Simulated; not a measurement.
InP under changes of volume

One of the cells (25.728 Å³/atom); the others are scaled copies at fixed shape and fractional positions:

```xyz
4
Lattice="4.1681 0.0000 0.0000 -2.0841 3.6097 0.0000 0.0000 0.0000 6.8400" Properties=species:S:1:pos:R:3 pbc="T T T"
In    0.0000    2.4065    0.0013
In    2.0841    1.2032    3.4213
P     0.0000    2.4065    2.5637
P     2.0841    1.2032    5.9837
```

Measurements of this composition are mostly on another form, of space group No. 216.

| Item | Value |
| --- | --- |
| Program | unnamed code |
| Functional | r2SCAN |
| Potentials or basis | built-in PAW |
| Cutoff | 500 eV (not typed: the program's choice for these potentials) |
| k mesh | 7 × 7 × 4 |
| Occupations | fermi-dirac, width 0.05 eV |
| Spin | spin-orbit coupling, no magnetisation |

| volume (Å³/atom) | energy over the lowest point (meV/atom) | pressure (GPa) | gap on the mesh (eV) | largest force (eV/Å) |
| --- | --- | --- | --- | --- |
| 24.184 | 22.31 | 4.9 | 1.45 | 0.018 |
| 24.699 | 9.58 | 3.1 | 1.33 | 0.012 |
| 25.213 | 2.33 | 1.5 | 1.20 | 0.007 |
| 25.728 | 0.00 | 0.0 | 1.08 | 0.002 |
| 26.242 | 2.06 | -1.3 | 0.96 | 0.003 |
| 26.757 | ? | ? | ? | ? |
| 27.272 | 17.58 | -3.5 | 0.73 | 0.011 |

What does the run at 26.757 Å³/atom give?

Energy over the lowest point 8.07 meV/atom; pressure -2.4 GPa; gap on the mesh 0.85 eV; largest force 0.007 eV/Å.

Worked out: A Birch-Murnaghan fit of order 3 (a polynomial in V^(-2/3)) to the other rows has its minimum at 25.73 Å³/atom with B0 = V·E''(V) = 68 GPa and B' = 4.5 at fixed shape and positions, which overstates the stiffness. It gives 8.05 meV/atom at 26.757 Å³/atom, against the run's 8.07, and -dE/dV = -2.4 GPa, against -2.4. A straight line through the other rows of the gap, of slope -6.01 eV per unit of ln V (its deformation potential), gives 0.84 eV, against the run's 0.85.

Energies are extrapolated to zero smearing.

Caveats: odd divisions of the mesh miss points on the zone boundary, where band edges often lie, so the gap on the mesh can be too wide; the PAW data sets come from PBE, with cores solved anew for the run's functional, which leaves a small shift of forces and pressure.

Run times: 7 timed runs behind this (r2SCAN single point with spin-orbit coupling; inputs of 4 atoms) took 33 to 51 s of wall time each (median 35 s), on 2 threads of Arm Neoverse V1. Launch command: `dft run input.yaml --threads 2 --pin off --max-ram 5120MiB --backend cpu --events-out ev --progress --plain --runs-dir out`. The hosts were shared with other jobs. The program was a development build.
